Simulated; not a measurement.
# Relaxation of BaS

The start is BaS, a borrowed structure type, volume estimated. Where does it settle when we relax cell and atoms, and what is it like there?

Program: an electronic-structure code. Level of theory: DFT, r2SCAN, no spin polarisation, plane waves, PAW. These are calculated values, not measurements.

**Experimental background.**

Barium sulfide (BaS), rock-salt phase: experimental values

The values concern crystalline BaS in the rock-salt structure (Fm-3m), the stable form at ambient pressure. All except the X-ray emission energy are compiled in reference works and serve as general benchmarks, not as fine tests.

The cubic cell edge is 6.3875 Å at 294.15 K [5]; other compiled values are 6.384 Å [3] and 6.39 Å [4]. Thermal expansion makes the room-temperature edge larger than that of a static lattice at zero kelvin, by roughly 0.01–0.02 Å, and zero-point motion adds a smaller expansion. The compiled density is 4.25 g/cm³ [14], slightly below the value of about 4.3 g/cm³ that the cell edge implies.

The standard enthalpy of formation from the elements is −460.2 kJ/mol at 298 K [7], also compiled as −460 kJ/mol [8] and −460.0 kJ/mol [9]. The standard entropy is 78.2 ± 1.3 J/(K mol) at 298 K [1], with the same central value in a second work [2]. The molar heat capacity Cp is 49.4 J/(K mol) at 298.15 K [12].

At 2 K, the indirect gap from the valence band at Γ to the conduction band at X is 3.806 eV, and the direct gaps are 3.941 eV at X and 5.229 eV at Γ [3]. These are optical energies, probably of excitonic structures, so the corresponding quasiparticle gaps should be somewhat larger. A band gap of 3.78 eV is also compiled [11]. The excitonic absorption edge, read at the point of maximum slope, lies at approximately 4 eV [10]. Exciton binding places such an edge below the corresponding quasiparticle gap, and zero-point motion is expected to lower it further relative to a static-lattice calculation.

For the infrared-active mode, one work gives TO and LO wavenumbers of 158 and 230 cm⁻¹ [6], another 150 and 246 cm⁻¹ from infrared reflection [3]. The LO–TO splitting is thus 72 or 96 cm⁻¹. The static dielectric constant from infrared reflection is 11.3 [3].

In soft X-ray emission at the S L2,3 edge, a feature at about 147.1 ± 0.1 eV is assigned to emission involving bands derived from Ba 5p, after alignment of the measured and calculated energy scales [15]. The sample was commercial 99.7% powder, pressed on carbon tape and handled without air exposure. This is an absolute emission energy, not a depth below the valence band maximum.

Three values call for caution. A doublet splitting of 0.17 eV at the absorption edge is ascribed to the Γ exciton [10], but the edge lies near the direct gap at X, far below that at Γ, so the label is doubtful. An old cohesive energy of 226 kcal/mol, relative to neutral atoms [16], exceeds the roughly 220 kcal/mol implied by the formation enthalpy and usual atomization data. The dielectric constant of 19.27 at 1 MHz [13] is an old value, well above the later 11.3, and is unsuitable as a benchmark.

Sources

[1] a printed reference work, on thermochemical data of barium and beryllium compounds
[2] a printed reference work, on standard thermodynamic properties of inorganic substances
[3] a printed reference work, on optical properties of alkaline earth chalcogenide phosphors
[4] a printed reference work, on common cubic crystal structures and lattice constants
[5] a printed reference work, on lattice parameters of rock-salt type crystals
[6] a printed reference work, on refractive indices and optical phonon modes of crystals
[7] a printed reference work, on standard thermochemical data of inorganic substances
[8] a printed reference work, on thermodynamic functions of common elements and compounds
[9] a printed reference work, on standard thermodynamic data of inorganic compounds
[10] a printed reference work, on vacuum ultraviolet spectra of alkaline-earth sulphides
[11] a printed reference work, on electroluminescence in alkaline earth sulphide phosphors
[12] a printed reference work, on standard thermochemical properties of inorganic substances
[13] a printed reference work, on properties of refractory silicides, sulfides and tellurides
[14] a printed reference work, on physical properties of inorganic compounds
[15] "Satellite-Dominated Sulfur L2,3 X-ray Emission of Alkaline Earth Metal Sulfides" (2023, doi:10.1021/acsomega.2c07228)
[16] a printed reference work, on cohesive energies of ionic crystals

The values used for the comparison:

From “High temperature equilibrium of 3D and 2D chalcogenide perovskites”, 2022, arxiv:2212.01429, for a bulk crystal of BaS: lattice constant a 6.387 Å.

The results are compared with them further down.

### 1 Geometry

Cell: a = 4.745 Å, b = 4.643 Å, c = 4.584 Å, α = 58.20°, β = 58.99°, γ = 59.25°. First neighbours, in Å: Ba1: 6 S at 3.16 to 3.37; S2: 6 Ba at 3.16 to 3.37.

The coordinates stand in the input below.

It starts from an earlier solution of the starting cell (checkpoint.read).

### 2 The relaxation

The input, input.yaml:

```yaml
crystal:
  lattice:
    - [-0.00365679, 3.35093301, 3.3601393]
    - [3.27946336, 0.07032394, 3.28615956]
    - [3.24141731, 3.23890723, 0.10836899]
  atoms:
    - { symbol: Ba, position: [0.98772, 0.011357, 0.991677] }
    - { symbol: S, position: [0.494213, 0.494701, 0.518323] }
kpoints:
  mp_grid: { grid: [5, 5, 5], shift: [0.0, 0.0, 0.0] }
magnetization:
  spin_polarized: false
scf:
  occupations: { method: fermi_dirac }
  lower_state_search: "off"
hamiltonian:
  pseudopotentials: { kind: paw }
  xc: r2scan
basis:
  ecutwfc: 500
  fft_grid_basis: typed
relax:
  max_steps: 40
  cell: { p_target: 0.0 }
output:
  forces: true
  stress: true
  eigenvalues: true
  bader: true
  populations: true
  elf: true
  write_potential: true
  volumetric_format: npy
  dos:
    e_range: [-12, 8]
    de: 0.05
    projected: { site_lists: { Ba: [Ba], S: [S] } }
  write_density: true
checkpoint:
  read: saved_state
```

On the command line:

```sh
$ dft run input.yaml --threads 2 --pin off --max-ram 3584MiB --backend cpu --events-out ev --progress --plain --runs-dir out
```

Standard output:

```text
Warning: RAYON_NUM_THREADS=2 ignored (pool sized by the plan → 2); use --threads N
Engine: dft, aarch64-unknown-linux-gnu
Pseudopotentials: kind: paw
Pseudopotential: Ba, paw, valence charge 10, recommended cutoff 500 eV (meta_gga), Ba.paw
Pseudopotential: S, paw, valence charge 6, recommended cutoff 500 eV (meta_gga), S.paw
Functional definition: r2SCAN
  parameter k0 = 0.174
  parameter k1 = 0.065
  parameter a1 = 4.9479
  exchange = r2scan_x(k0 = k0, k1 = k1, a1 = a1)
  correlation = r2scan_c
Crystal: 2 atoms, lattice volume = 69.467 Å³
Basis set: ecut = 500 eV, 1775 PW (Γ), exchange–correlation on 144×144×144 points (64 copies of the dense FFT grid, shifted against one another)
Bands: 12, of which v1, the nominal top of the filled ones, is band 8 counted from 1 (7 counted from 0)
Symmetry: 1 space group operations
Space group: P1 (ITA 1), of the structure as read, at distance tolerance 4.1e-5 Å
k-points: 63 of 125 (time reversal used)
Non-local potential: Ba, projectors of the file, l = 0: 3, l = 1: 2, l = 2: 2, l = 3: 2
Non-local potential: S, projectors of the file, l = 0: 2, l = 1: 2, l = 2: 2
PAW form: soft (Blöchl's): semilocal exchange-correlation on the pseudo side does not see the compensation charge
PAW frozen core: Ba, regenerated for the run's functional (the file was generated under x = pbe(κ = 0.804, μ = 0.2195149727645171), c = pbe(β = 0.06672455060314922))
PAW frozen core: S, regenerated for the run's functional (the file was generated under x = pbe(κ = 0.804, μ = 0.2195149727645171), c = pbe(β = 0.06672455060314922))
PAW one-centre angular grid: Ba, 302 points (default); XC on 160 Gauss nodes
PAW one-centre angular grid: S, 302 points (default); XC on 160 Gauss nodes
Initial density: read from a saved state, or passed on in memory by an earlier SCF of this step, an earlier step, the calling program or the single point that the run made first
Initial wavefunctions: pseudopotential atomic-orbital guess
Functional: x = r2scan, c = r2scan; τ floored in thin density (d = 2e-4 eV/Å³)
iter 1 solved again at ethr=1.22e-6 eV; its pass at ethr=3.10e-3 eV (dr2=1.95e-4 eV) is discarded
SCF iter   1: F=-6875.086508 eV  HF=-6875.083541 eV  |F-HF|=2.97e-3  |Δ(HF+E_count)|=         —  Δρ=4.90e-4  dr2=4.96e-5  dr2_τ=2.22e-4  ethr=1.22e-6  ⟨swp⟩=2.8  Hψ=8743  notcnv=0
preconditioner: auto → none  [insulator: Δε(μ)=2.679 eV  Ē_g=12.516 eV  σ=0.100 eV  W_gap=1.00  n_scr=14 (ndim 8)  ℏωp=16.7 eV  f_vac=0.000  D(μ)=0.00/eV (n_scr^D=0)  ε∞_Penn≈2.8]
SCF iter   2: F=-6875.086608 eV  HF=-6875.086562 eV  |F-HF|=4.51e-5  |Δ(HF+E_count)|=   3.02e-3  Δρ=2.49e-4  dr2=5.72e-6  dr2_τ=1.49e-5  ethr=3.10e-7  ⟨swp⟩=2.0  Hψ=1411  notcnv=0
SCF iter   3: F=-6875.086612 eV  HF=-6875.086601 eV  |F-HF|=1.12e-5  |Δ(HF+E_count)|=   3.83e-5  Δρ=1.19e-4  dr2=1.43e-6  dr2_τ=3.42e-6  ethr=3.58e-8  ⟨swp⟩=2.0  Hψ=1211  notcnv=0
SCF iter   4: F=-6875.086613 eV  HF=-6875.086613 eV  |F-HF|=1.35e-7  |Δ(HF+E_count)|=   1.21e-5  Δρ=1.12e-5  dr2=3.61e-8  dr2_τ=1.98e-8  ethr=6.25e-10  ⟨swp⟩=8.1  Hψ=6493  notcnv=0
SCF 1 converged in 4 iterations: F = -6875.086613 eV  dr2 = 3.61e-8
relax step   1: F+E_penalty+E_count = -6875.08661294 eV  Δ(F+E_penalty+E_count) = +0.000e0 eV  max|allowed force component| = 1.792e-1 eV/Å  Δτ_max = 0.0000 Å  P = -1.808 GPa  Ω = 69.467 Å³  (4 SCF iters, dr2 threshold 1.00e-7 eV, accepted)
[... 13 lines left out ...]
relax step   2: F+E_penalty+E_count = -6875.12792474 eV  Δ(F+E_penalty+E_count) = -4.131e-2 eV  max|allowed force component| = 8.894e-2 eV/Å  Δτ_max = 0.0348 Å  P = +0.401 GPa  Ω = 65.758 Å³  energy of the carried Pulay correction = +1.940e-4 eV  (6 SCF iters, dr2 threshold 2.00e-7 eV, accepted)
[... 10 lines left out ...]
relax step   3: F+E_penalty+E_count = -6875.13111898 eV  Δ(F+E_penalty+E_count) = -3.194e-3 eV  max|allowed force component| = 1.800e-2 eV/Å  Δτ_max = 0.0184 Å  P = +0.065 GPa  Ω = 66.219 Å³  energy of the carried Pulay correction = +1.693e-4 eV  (5 SCF iters, dr2 threshold 2.00e-7 eV, accepted)
[... 8 lines left out ...]
relax step   4: F+E_penalty+E_count = -6875.13123776 eV  Δ(F+E_penalty+E_count) = -1.188e-4 eV  max|allowed force component| = 6.108e-4 eV/Å  Δτ_max = 0.0045 Å  P = +0.001 GPa  Ω = 66.312 Å³  energy of the carried Pulay correction = +1.643e-4 eV  (4 SCF iters, dr2 threshold 2.58e-8 eV, accepted)
[... 11 lines left out ...]
relax step   5: F+E_penalty+E_count = -6875.13109095 eV  Δ(F+E_penalty+E_count) = +1.468e-4 eV  max|allowed force component| = 6.341e-4 eV/Å  Δτ_max = 0.0000 Å  P = +0.001 GPa  Ω = 66.312 Å³  stress off target by 5.11e-3 GPa  SCF on the basis re-selected at this cell (its energy is not comparable with the rows above)  (6 SCF iters)
basis re-selected at this cell: Δ(F+E_penalty+E_count) = +1.468e-4 eV, ΔP = -0.001 GPa vs the last step (what re-selecting the basis moved, of the pressure what is left beyond the Pulay correction that the steps carried, after the strain that the cell walked since its last selection, with what the two solves' SCF thresholds leave and, on support functions, any second-order correction that the steps lacked; it is no measure of the basis error at this ecutwfc). This SCF's stress stands 5.11e-3 GPa from its target on what of the cell is left free (relax.cell.stress_tol is 5.00e-2 GPa) and its largest allowed force component is 6.34e-4 eV/Å (relax.f_tol is 1.00e-2 eV/Å): within both
SCF converged after 6 iterations
Free energy (F): -6875.131091 eV
Harris-Foulkes:  -6875.131091 eV  (|F-HF|=1.82e-12)
Internal energy: -6875.131090 eV  (E = F + TS)
E sigma→0 (E₀):  -6875.131091 eV
Entropy (-TS):   -0.000001 eV (-0.000 meV/atom)
Fermi energy:    6.772644 eV
--- Per-component energies (eV) ---
  E_band       = -61.953066
  E_kinetic    = 275.978161
  E_local      = -407.350076  (includes V_loc(G=0)·N_el)
  E_nonlocal   = 83.693001
  E_hartree    = 129.055541
  E_xc         = -250.180518
  E_vxc        = -243.757776  (∫ρ·V_xc dr)
  E_paw        = -5861.034262  (= ΣΔE_a)
  E_vpaw       = -40.315621  (= ΣTr[D̂ρ^β])
  E_aug_tail   = 0.000000  (compensation charges beyond the density's cutoff)
  E_vtau       = 11.688158  (kinetic-family band-sum trace: ∫τ·v_τ [+ j·A + Jᵃ·Aᵃ] dr)
  E_ewald      = -845.253588
  E_core_change = -0.039351  (= ΣΔE_core)
  E_smearing   = -0.000001  (= −TS)
  E_closure    = 0.000000  (closes the sum)
  Σ components = -6875.131091   (vs F -6875.131091, Δ=0.00e0)
--- Forces (eV/Å), atoms counted from 1 ---
  atom   1  Ba     0.00016269     0.00063558    -0.00006690
  atom   2  S     -0.00016329    -0.00063254     0.00006642
  max |Σ_I F_I| component: 3.04e-6 eV/Å
--- Stress (GPa, compression-positive) ---
        0.004610       0.001021      -0.001214
        0.001021      -0.004429       0.001824
       -0.001214       0.001824       0.002120
  P = ⅓ Tr σ = 0.0008 GPa (0.008 kbar)
--- Band table (eV; the first three rows and the last of 63) ---
  k-point 0: bands = ["-21.3469", "-6.0050", "-6.0050", "-6.0050", "-5.3116", "5.3914", "5.3917", "5.3918", "9.6123", "9.7794", "9.7804", "9.7806"]
  k-point 1: bands = ["-21.3318", "-6.5953", "-6.0167", "-6.0167", "-4.6889", "4.6195", "4.9895", "4.9897", "9.8143", "10.3393", "10.3399", "10.8572"]
  k-point 2: bands = ["-21.3074", "-7.1001", "-6.0354", "-6.0352", "-4.1266", "3.7224", "4.4835", "4.4840", "10.6532", "11.7640", "11.7650", "11.9883"]
  k-point 62: bands = ["-21.2979", "-6.9860", "-6.1904", "-6.0681", "-4.3007", "3.9443", "4.5236", "4.7193", "10.5631", "10.9944", "11.9680", "12.6955"]
--- Relaxed structure (4 steps of the walk, 4 accepted, 1 SCFs on fresh bases) ---
  F+E_penalty+E_count = -6875.13109095 eV   max|allowed force component| = 6.341e-4 eV/Å   (the final SCF, on the basis selected at the relaxed cell)
  cell:  # Å, volume = 66.3121 Å³
    - [1.7134506355525464e-5, 3.2126393200461822, 3.2123707658657787]
    - [3.2125287177564172, -0.00023795837020194888, 3.212631534273661]
    - [3.2123457180092654, 3.2127002018099837, -5.316660913827487e-5]
  atoms:
    - { symbol: Ba, position: [0.9909509287989462, 0.003049680197032889, 1.0049668718513685] }
    - { symbol: S, position: [0.49098207120105375, 0.5030083198029673, 0.5050331281486315] }
--- Löwdin populations: 2 sites ---
  site symbol       q [e]
     0     Ba      8.3863
     1      S      7.3485
  spilling = 0.016573 (of n_electrons = 16.000000)
--- Bader charges: 2 sites ---
  site symbol  charge [e]  shift [e]
     0     Ba      1.4732     0.0000
     1      S     -1.4732     0.0000
  estimated error of the sums over rays = 2.6e-4 e
```

Run time: 1.7 min. Hardware: 2 threads of Arm Neoverse N1, shared host; peak memory 0.67 GiB.

Step by step:

```tsv
step	energy from step 1 (eV/cell)	largest force component (eV/Å)	pressure (GPa)	volume (Å³)
1	0.0000	0.1792	-1.81	69.47
2	-0.0413	0.0889	0.40	65.76
3	-0.0445	0.0180	0.07	66.22
4	-0.0446	0.0006	0.00	66.31
5	-0.0445	0.0006	0.00	66.31
```

Step 1 is the start. Step 5 repeats the geometry before on a plane-wave basis chosen anew for that cell, so the energy can jump there without any move; the table keeps such jumps.

| input's cell | before | after | change |
| --- | --- | --- | --- |
| a (Å) | 4.745 | 4.543 | -4.3 % |
| b (Å) | 4.643 | 4.543 | -2.2 % |
| c (Å) | 4.584 | 4.543 | -0.9 % |
| α (°) | 58.20 | 60.01 | +1.80° |
| β (°) | 58.99 | 60.00 | +1.01° |
| γ (°) | 59.25 | 60.00 | +0.75° |
| volume (Å³/atom) | 34.73 | 33.16 | -4.5 % |

The largest move, 0.06 Å, apart from the change of the cell, is shared by several atoms, Ba1 among them.

### 3 Total and projected density of states

States per cell by energy window, from dos.tsv and pdos.tsv (tetrahedra; eV from the Fermi level):

```tsv
from	to	total	S p
-3.0	-2.5	1.14	0.92
-2.5	-2.0	2.15	1.93
-2.0	-1.5	2.69	2.50
-1.5	-1.0	0.02	0.02
-1.0	-0.5	0.00	0.00
-0.5	0.0	0.00	0.00
0.0	0.5	0.00	0.00
0.5	1.0	0.00	0.00
1.0	1.5	0.01	0.00
1.5	2.0	0.13	0.00
2.0	2.5	0.36	0.01
```

On the mesh the valence top lies at -1.38 eV and the conduction bottom at 1.31 eV on this scale. The bands computed are complete only to about 3.0 eV above the Fermi level.

### 4 Atomic charges

Gathered by element (positive charge: electrons given up): Löwdin charges also hold the electrons that the projection spills.

```tsv
element	atoms	Bader charge (e)	Bader volume (Å³)	Löwdin charge (e)
Ba	1	+1.47	28.0	+1.61
S	1	-1.47	38.3	-1.35
```

The Löwdin projection spills 1.7 % of the electrons and depends on the orbitals chosen; where it disagrees with Bader's partition, neither is an observable.

### 5 Maps of the fields

Maps in the plane spanned by a and c at height 0.503 along b (axes of the input's cell), one cell: a runs left to right (14 points from zero), c bottom to top (14 points), 60° apart. Near the nuclei they are pseudo-fields.

Valence density. Values in e/Å³, 14 rows by 14 columns:
```
0.03 0.04 0.06 0.08 0.08 0.07 0.06 0.04 0.03 0.03 0.03 0.03 0.03 0.03
0.04 0.06 0.10 0.14 0.17 0.17 0.13 0.09 0.06 0.04 0.03 0.03 0.03 0.03
0.04 0.08 0.14 0.24 0.35 0.40 0.34 0.22 0.13 0.07 0.04 0.03 0.03 0.03
0.04 0.08 0.18 0.36 0.63 0.82 0.80 0.58 0.32 0.15 0.07 0.04 0.03 0.03
0.04 0.08 0.18 0.41 0.84 1.12 1.12 1.10 0.75 0.36 0.15 0.07 0.04 0.03
0.03 0.06 0.14 0.36 0.83 1.11 0.60 0.70 1.13 0.73 0.30 0.12 0.05 0.03
0.03 0.04 0.10 0.24 0.62 1.12 0.60 0.00 0.79 1.06 0.53 0.20 0.08 0.04
0.03 0.03 0.06 0.14 0.35 0.81 1.12 0.71 0.80 1.13 0.71 0.29 0.12 0.05
0.04 0.03 0.04 0.07 0.17 0.39 0.79 1.09 1.13 1.06 0.71 0.34 0.14 0.07
0.04 0.03 0.03 0.04 0.08 0.17 0.33 0.57 0.75 0.73 0.53 0.29 0.14 0.07
0.04 0.03 0.03 0.03 0.04 0.07 0.13 0.22 0.32 0.35 0.30 0.20 0.12 0.07
0.04 0.03 0.03 0.03 0.03 0.04 0.06 0.09 0.13 0.15 0.15 0.12 0.08 0.05
0.03 0.03 0.03 0.03 0.03 0.03 0.03 0.04 0.06 0.07 0.07 0.07 0.05 0.04
0.03 0.03 0.04 0.04 0.04 0.04 0.03 0.03 0.03 0.04 0.04 0.04 0.04 0.03
```

ELF. Values, 14 rows by 14 columns:
```
0.04 0.12 0.25 0.33 0.35 0.32 0.23 0.09 0.03 0.02 0.02 0.02 0.02 0.02
0.06 0.26 0.53 0.66 0.70 0.70 0.65 0.49 0.20 0.05 0.02 0.02 0.02 0.02
0.07 0.35 0.67 0.79 0.83 0.83 0.82 0.77 0.63 0.28 0.05 0.02 0.02 0.02
0.07 0.38 0.71 0.83 0.86 0.86 0.87 0.86 0.82 0.68 0.30 0.05 0.02 0.02
0.06 0.35 0.71 0.84 0.86 0.79 0.71 0.81 0.87 0.83 0.67 0.27 0.04 0.02
0.04 0.26 0.67 0.83 0.86 0.68 0.13 0.20 0.75 0.87 0.81 0.61 0.18 0.03
0.03 0.11 0.53 0.79 0.86 0.79 0.14 0.00 0.28 0.83 0.86 0.76 0.45 0.08
0.03 0.04 0.24 0.66 0.82 0.86 0.71 0.21 0.28 0.77 0.87 0.81 0.60 0.17
0.04 0.02 0.06 0.33 0.70 0.83 0.87 0.81 0.76 0.83 0.87 0.82 0.66 0.25
0.05 0.02 0.02 0.07 0.35 0.70 0.82 0.86 0.87 0.87 0.85 0.81 0.65 0.27
0.05 0.02 0.02 0.02 0.06 0.32 0.64 0.77 0.81 0.82 0.81 0.76 0.60 0.25
0.04 0.02 0.02 0.02 0.02 0.05 0.22 0.49 0.62 0.67 0.67 0.61 0.45 0.17
0.03 0.02 0.02 0.02 0.02 0.02 0.03 0.09 0.20 0.27 0.29 0.26 0.18 0.08
0.03 0.04 0.06 0.07 0.07 0.05 0.04 0.03 0.03 0.05 0.05 0.05 0.04 0.03
```

Atoms within 0.2 Å of the plane, in fractions of a and c: S at (0.49, 0.51).

Scans along the contacts give these minima of the density:

```tsv
contact	length (Å)	minimum at (fraction)	density (e/Å³)	ELF
Ba1–S2	3.212	0.50	0.147	0.12
```

### 6 Outcome

```
                                      quantity                                                                      value
                                         moves                                                                          3
                                 energy gained                                                              22.3 meV/atom
                                  largest move                                                               0.06 Å (Ba1)
          space group (0.01 Å), before / after                                                                 P1 / Fm-3m
                                          cell  a = 4.543 Å, b = 4.543 Å, c = 4.543 Å, α = 60.01°, β = 60.00°, γ = 60.00°
                                        volume                                                     33.16 Å³/atom (-4.5 %)
                           pressure at the end                                                                   0.00 GPa
formation energy (elements from separate runs)                                                              -2.43 eV/atom
                                    gap (mesh)                                                          2.69 eV, indirect
                              least direct gap                                                                    2.82 eV
                                 Bader charges                                                        Ba +1.47, S -1.47 e
```

What this shows: The volume shrank by 4.5 %, and the largest move of an atom is 0.06 Å apart from the change of the cell; the energy fell by 22.3 meV per atom. Within 0.01 Å the space group went from P1 to Fm-3m. It is gapped: 2.69 eV, with the least direct gap at 2.82 eV. Gaps from semilocal functionals tend to lie below the measured ones. Set against separate runs on the elements (Ba bcc, alpha-S8 (Fddd)), it forms at -2.43 eV per atom, a bound cell by that test. At the density minimum between Ba and S (3.21 Å) the ELF is 0.12 and the density 0.15 e/Å³, a closed-shell (ionic or weak) contact.

A measured lattice constant a of BaS is 6.387 Å (quoted in “High temperature equilibrium of 3D and 2D chalcogenide perovskites”, 2022, arxiv:2212.01429); the calculated 6.425 Å misses it by +0.6 %. The calculation has no thermal expansion or zero-point motion, which count for tenths of a per cent.
